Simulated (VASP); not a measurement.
# SrN2 (I4/mmm) in VASP: single point with PBE

Aim: the single point of SrN2 with PBE.

All numbers are computed with VASP 6.6.1; they aren't measurements. Logs are shortened: lines on timing, memory, paths and dates and some standing lists are left out, and cuts for length are marked.

**1. The crystal as given**

It takes space group I4/mmm (No. 139, tetragonal). Conventional cell: a = 3.811 Å, b = 3.811 Å, c = 6.290 Å, α = 90.00°, β = 90.00°, γ = 90.00°. Sr (site symmetry 4/mmm) is surrounded by 10 N at 2.52 to 2.77 Å. N (site symmetry 4mm) has 1 N at 1.25 Å as nearest neighbours.

The cell comes from a database or a generator and needn't be the stable form of this composition.

**2. Single point, PBE**

The input, INCAR:

```
ALGO     = Fast           # electronic algorithm
EDIFF    = 1E-6           # SCF threshold, eV
ENCUT    = 520            # plane-wave cutoff, eV
GGA      = PE             # functional
ISIF     = 2              # what is computed and relaxed
ISMEAR   = -1             # smearing method
LASPH    = True           # aspherical terms in the spheres
LCHARG   = False          # write CHGCAR
LREAL    = False          # projectors in reciprocal space
LWAVE    = False          # write WAVECAR
NBANDS   = 17             # bands
NELM     = 100            # most SCF steps
PREC     = Accurate       # precision mode
SIGMA    = 0.08           # smearing width, eV
```

The input, KPOINTS:

```
k-points
0
Gamma
  12 12 12
```

The input, POSCAR:

```
SrN2
1.0
   -1.9055202593      1.9055202593      3.1450337593
    1.9055202593     -1.9055202593      3.1450337593
    1.9055202593      1.9055202593     -3.1450337593
Sr N
1 2
Direct
    0.0000000000      0.0000000000      0.0000000000
    0.5992921400      0.5992921400      0.0000000000
    0.4007078600      0.4007078600      0.0000000000
```

Potentials or basis: VASP PAW PBE potentials, release 64 (Sr_sv, N).

On the command line:

```bash
$ cat potpaw_PBE.64/Sr_sv/POTCAR potpaw_PBE.64/N/POTCAR > POTCAR
$ mpirun -np 1 vasp_std > vasp.out
```

OUTCAR:

```text
EDIFF = 1E-6
   ENCUT = 520
   GGA = PE
   ISIF = 2
   ISMEAR = -1
   LASPH = True
   LREAL = False
   NELM = 100
   PREC = Accurate

 ion  position               nearest neighbor table
   1  0.000  0.000  0.000-   2 2.52   3 2.52   2 2.77   3 2.77   2 2.77   2 2.77   2 2.77   3 2.77
                             3 2.77   3 2.77
   2  0.599  0.599  0.000-   3 1.25   1 2.52   1 2.77   1 2.77   1 2.77   1 2.77
   3  0.401  0.401  0.000-   2 1.25   1 2.52   1 2.77   1 2.77   1 2.77   1 2.77

  LATTYP: Found a body centered tetragonal cell.
 ALAT       =     3.8110405186
 C/A-ratio  =     1.6504856057

  Lattice vectors:

 A1 = (  -1.9055202593,   1.9055202593,   3.1450337593)
 A2 = (   1.9055202593,  -1.9055202593,   3.1450337593)
 A3 = (   1.9055202593,   1.9055202593,  -3.1450337593)

Analysis of symmetry for initial positions (statically):
=====================================================================
 Subroutine PRICEL returns:
 Original cell was already a primitive cell.

 Routine SETGRP: Setting up the symmetry group for a
 body centered tetragonal supercell.

 Subroutine GETGRP returns: Found 16 space group operations
 (whereof 16 operations were pure point group operations)
 out of a pool of 16 trial point group operations.

The static configuration has the point symmetry D_4h.

Analysis of symmetry for dynamics (positions and initial velocities):
=====================================================================
 Subroutine PRICEL returns:
 Original cell was already a primitive cell.

 Routine SETGRP: Setting up the symmetry group for a
 body centered tetragonal supercell.

 Subroutine GETGRP returns: Found 16 space group operations
 (whereof 16 operations were pure point group operations)
 out of a pool of 16 trial point group operations.

The dynamic configuration has the point symmetry D_4h.

 Subroutine INISYM returns: Found 16 space group operations
 (whereof 16 operations are pure point group operations),
 and found     1 'primitive' translations

----------------------------------------------------------------------------------------

                                     Primitive cell

  volume of cell :      45.6786

  direct lattice vectors                    reciprocal lattice vectors
    -1.905520259  1.905520259  3.145033759     0.000000000  0.262395531  0.158980805
     1.905520259 -1.905520259  3.145033759     0.262395531  0.000000000  0.158980805
     1.905520259  1.905520259 -3.145033759     0.262395531  0.262395531  0.000000000

  length of vectors
     4.141648496  4.141648496  4.141648496     0.306800116  0.306800116  0.371083318

  position of ions in fractional coordinates (direct lattice)
     0.000000000  0.000000000  0.000000000
     0.599292140  0.599292140  0.000000000
     0.400707860  0.400707860  0.000000000

  ion indices of the primitive-cell ions
   primitive index   ion index
                 1           1
                 2           2
                 3           3

----------------------------------------------------------------------------------------

 KPOINTS: k-points

Automatic generation of k-mesh.
 Grid dimensions read from file:
 generate k-points for:   12   12   12

 Generating k-lattice:

  Cartesian coordinates                     Fractional coordinates (reciprocal lattice)
     0.000000000  0.021866294  0.013248400     0.083333333  0.000000000  0.000000000
     0.021866294  0.000000000  0.013248400     0.000000000  0.083333333  0.000000000
     0.021866294  0.021866294  0.000000000     0.000000000  0.000000000  0.083333333

  Length of vectors
     0.025566676  0.025566676  0.030923610

  Shift w.r.t. Gamma in fractional coordinates (k-lattice)
     0.000000000  0.000000000  0.000000000

 Subroutine IBZKPT returns following result:
 ===========================================

 Found    163 irreducible k-points:

 Following reciprocal coordinates:
            Coordinates               Weight
  0.000000  0.000000  0.000000      1.000000
  0.083333  0.000000 -0.000000      8.000000
  0.166667  0.000000  0.000000      8.000000
  0.250000  0.000000 -0.000000      8.000000
  0.333333  0.000000 -0.000000      8.000000
  0.416667  0.000000  0.000000      8.000000
[... 16 lines left out ...]
  0.500000  0.166667 -0.000000     16.000000
 -0.416667  0.166667  0.000000     16.000000
 [... further k-points ...]
   k-points           NKPTS =    163   k-points in BZ     NKDIM =    163   number of bands    NBANDS=     17
   number of dos      NEDOS =    301   number of ions     NIONS =      3
   total plane-waves  NPLWV =  32768
   dimension x,y,z NGX =    32 NGY =   32 NGZ =   32
   dimension x,y,z NGXF=    64 NGYF=   64 NGZF=   64
   ions per type =               1   2
   NGX,Y,Z   is equivalent  to a cutoff of  12.84, 12.84, 12.84 a.u.
   NGXF,Y,Z  is equivalent  to a cutoff of  25.69, 25.69, 25.69 a.u.
 SYSTEM =  unknown system
   PREC   = accura    normal or accurate (medium, high low for compatibility)
   ISTART =      0    job   : 0-new  1-cont  2-samecut
   ICHARG =      2    charge: 1-file 2-atom 10-const
   ISPIN  =      1    spin polarized calculation?
   LNONCOLLINEAR =      F non collinear calculations
   LSORBIT =      F    spin-orbit coupling
   LASPH  =      T    aspherical Exc in radial PAW
   ENCUT  =  520.0 eV  38.22 Ry    6.18 a.u.   7.70  7.70  7.70*2*pi/ulx,y,z
   NELM   =    100;   NELMIN=  2; NELMDL= -5     # of ELM steps
   EDIFF  = 0.1E-05   stopping-criterion for ELM
   LREAL  =      F    real-space projection
   EDIFFG = 0.1E-04   stopping-criterion for IOM
   NSW    =      0    number of steps for IOM
   IBRION =     -1    ionic relax: 0-MD 1-quasi-New 2-CG
   NFREE  =      0    steps in history (QN), initial steepest desc. (CG)
   ISIF   =      2    stress and relaxation
   ISYM   =      2    0-nonsym 1-usesym 2-fastsym
   POTIM  = 0.5000    time-step for ionic-motion
   TEBEG  =    0.0;   TEEND  =   0.0 temperature during run
   PSTRESS=    0.0 pullay stress
   NELECT =      20.0000    total number of electrons
   NUPDOWN=      -1.0000    fix difference up-down
   EMIN   =  10.00;   EMAX   =-10.00  energy-range for DOS
   EFERMI =   0.00;   METHOD = LEGACY
   ISMEAR =    -1;   SIGMA  =   0.08  broadening in eV -4-tet -1-fermi 0-gaus
   EFERMI_NEDOS =   21; number of points for ismear=-14 and -15
   IALGO  =     68    algorithm
   IMIX   =      4    mixing-type and parameters
     AMIX     =   0.40;   BMIX     =  1.00
     AMIX_MAG =   1.60;   BMIX_MAG =  1.00
  volume/ion in A,a.u.               =      15.23       102.75
  Fermi-wavevector in a.u.,A,eV,Ry     =   1.243123  2.349161 21.025820  1.545354
  Thomas-Fermi vector in A             =   2.377447
   LORBIT       =      0    0 simple, 1 ext, 2 COOP (PROOUT), +10 PAW based schemes
   GGA     = PE    functional components
   LHFCALC =     F    Hartree Fock is set to
   AEXX    =    0.0000 exact exchange contribution
   IVDW    =     0    specifies the selected vdW correction
   LEPSILON=     F    determine dielectric tensor
   LRPA    =     F    only Hartree local field effects (RPA)
 non-spin polarized calculation
 RMM-DIIS sequential band-by-band and
  energy-cutoff  :      520.00
  volume of cell :       45.68
 maximum number of plane-waves:      1251
   NGX = 15   NGY = 15   NGZ = 15

 number of electron      20.0000000 magnetization

 Free energy of the ion-electron system (eV)
  ---------------------------------------------------
  ext. energy  EPLUGINS =         0.00000000
  ---------------------------------------------------
  free energy    TOTEN  =       -19.79880265 eV

  energy without entropy =      -19.76614533  energy(sigma->0) =      -19.78247399

 E-fermi :   4.5326     XC(G=0):  -9.9689

 val. band max:        4.5288845277   @ k =   0.3333   0.3333   0.0833
 cond. band min:       4.5358006211   @ k =  -0.3333   0.4167   0.2500
 fundamental gap:      0.0069160933
 Fermi energy:         4.5326132657

 k-point     1 :       0.0000    0.0000    0.0000
  band No.  band energies     occupation
      1     -30.8651      2.00000
      2     -17.3585      2.00000
      3     -12.8544      2.00000
      4     -12.8544      2.00000
      5     -12.6881      2.00000
      6      -5.5024      2.00000
[... 9 lines left out ...]
     16      11.6712      0.00000
     17      11.6712      0.00000

 k-point     2 :       0.0833    0.0000   -0.0000
  band No.  band energies     occupation
      1     -30.8616      2.00000
      2     -17.3734      2.00000
      3     -12.8523      2.00000
      4     -12.8486      2.00000
      5     -12.6970      2.00000
      6      -5.5808      2.00000
[... 9 lines left out ...]
     16      11.4696      0.00000
     17      11.5865      0.00000

 k-point     3 :       0.1667    0.0000    0.0000
  band No.  band energies     occupation
      1     -30.8520      2.00000
      2     -17.4145      2.00000
      3     -12.8466      2.00000
      4     -12.8330      2.00000
      5     -12.7212      2.00000
      6      -5.7692      2.00000
[... 9 lines left out ...]
     16      11.3236      0.00000
     17      11.3388      0.00000

 k-point     4 :       0.2500    0.0000   -0.0000
  band No.  band energies     occupation
      1     -30.8389      2.00000
      2     -17.4701      2.00000
      3     -12.8387      2.00000
      4     -12.8119      2.00000
      5     -12.7540      2.00000
      6      -5.9858      2.00000
[... 9 lines left out ...]
     16      10.9732      0.00000
     17      11.1655      0.00000

 k-point     5 :       0.3333    0.0000   -0.0000
  band No.  band energies     occupation
      1     -30.8257      2.00000
      2     -17.5252      2.00000
      3     -12.8306      2.00000
      4     -12.7911      2.00000
      5     -12.7862      2.00000
      6      -6.1725      2.00000
[... 9 lines left out ...]
     16      11.0138      0.00000
     17      11.1650      0.00000

 k-point     6 :       0.4167    0.0000    0.0000
  band No.  band energies     occupation
      1     -30.8160      2.00000
      2     -17.5652      2.00000
      3     -12.8246      2.00000
      4     -12.8104      2.00000
      5     -12.7753      2.00000
      6      -6.2959      2.00000
[... 9 lines left out ...]
     16      10.9175      0.00000
     17      11.7041      0.00000
[... 281 lines left out ...]
 k-point    21 :       0.3333    0.1667   -0.0000
  band No.  band energies     occupation
      1     -30.8136      2.00000
      2     -17.4977      2.00000
      3     -13.0201      2.00000
      4     -12.8253      2.00000
      5     -12.7968      2.00000
      6      -6.2819      2.00000
[... 9 lines left out ...]
     16      10.8719      0.00000
     17      11.7737      0.00000

 k-point    22 :       0.4167    0.1667    0.0000
  band No.  band energies     occupation
      1     -30.8069      2.00000
      2     -17.5151      2.00000
      3     -12.9966      2.00000
      4     -12.8418      2.00000
      5     -12.8382      2.00000
      6      -6.2536      2.00000
[... 9 lines left out ...]
     16      10.9655      0.00000
     17      12.1553      0.00000

 k-point    23 :       0.5000    0.1667   -0.0000
  band No.  band energies     occupation
      1     -30.8063      2.00000
      2     -17.5195      2.00000
      3     -12.9500      2.00000
      4     -12.8812      2.00000
      5     -12.8419      2.00000
      6      -6.1565      2.00000
[... 9 lines left out ...]
     16      11.1345      0.00000
     17      12.2532      0.00000

 k-point    24 :      -0.4167    0.1667    0.0000
  band No.  band energies     occupation
      1     -30.8118      2.00000
      2     -17.5094      2.00000
      3     -12.9398      2.00000
      4     -12.8674      2.00000
      5     -12.8261      2.00000
      6      -6.0029      2.00000
[... 9 lines left out ...]
     16      11.3239      0.00000
     17      11.8596      0.00000

 [... further k-points ...]

------------------------ aborting loop because EDIFF is reached ----------------------------------------

  FORCE on cell =-STRESS in cart. coord.  units (eV):
  Direction    XX          YY          ZZ          XY          YZ          ZX
  --------------------------------------------------------------------------------------
  -------------------------------------------------------------------------------------
  Total        0.4983295      0.4983295      0.6113264      0.0000000      0.0000000     -0.0000000
  in kB       17.4789265     17.4789265     21.4422964      0.0000000      0.0000000     -0.0000000
  external PRESSURE =      18.8000498 kB  Pullay stress =       0.0000000 kB

 VOLUME and BASIS-vectors are now :
 -----------------------------------------------------------------------------
  energy-cutoff  :      520.00
  volume of cell :       45.68
      direct lattice vectors                 reciprocal lattice vectors
    -1.905520259  1.905520259  3.145033759     0.000000000  0.262395531  0.158980805
     1.905520259 -1.905520259  3.145033759     0.262395531  0.000000000  0.158980805
     1.905520259  1.905520259 -3.145033759     0.262395531  0.262395531  0.000000000

 POSITION                                       TOTAL-FORCE (eV/Angst)
 -----------------------------------------------------------------------------------
      0.00000      0.00000      0.00000        -0.000000     -0.000000      0.000000
      0.00000      0.00000      3.76959        -0.000000     -0.000000      0.307980
      0.00000      0.00000      2.52048         0.000000      0.000000     -0.307980
 -----------------------------------------------------------------------------------
    total drift:                                0.000000      0.000000     -0.000000

  FREE ENERGIE OF THE ION-ELECTRON SYSTEM (eV)
  ---------------------------------------------------
  free  energy   TOTEN  =       -19.7988026474 eV

  energy  without entropy=      -19.7661453337  energy(sigma->0) =      -19.78247399
```

Run time: 2.2 min. Hardware: 1 thread of Intel Xeon Platinum 8488C (Sapphire Rapids), shared host; peak memory 0.27 GiB.

What came out:

* Free energy: -19.7988 eV
* Pressure: 1.9 GPa
* Largest force: 0.308 eV/Å
* Band gap on the k mesh: none (metal or under the smearing width)

Forces in eV/Å, atoms in the order of the input:
```
Sr   0.000  0.000  0.000
N    0.000  0.000  0.308
N    0.000  0.000 -0.308
```

Stress tensor (GPa, compression positive):
```
1.75 0.00 0.00
0.00 1.75 0.00
0.00 0.00 2.14
```

Caveat: the standard files for N, O and F lose accuracy on very short bonds.
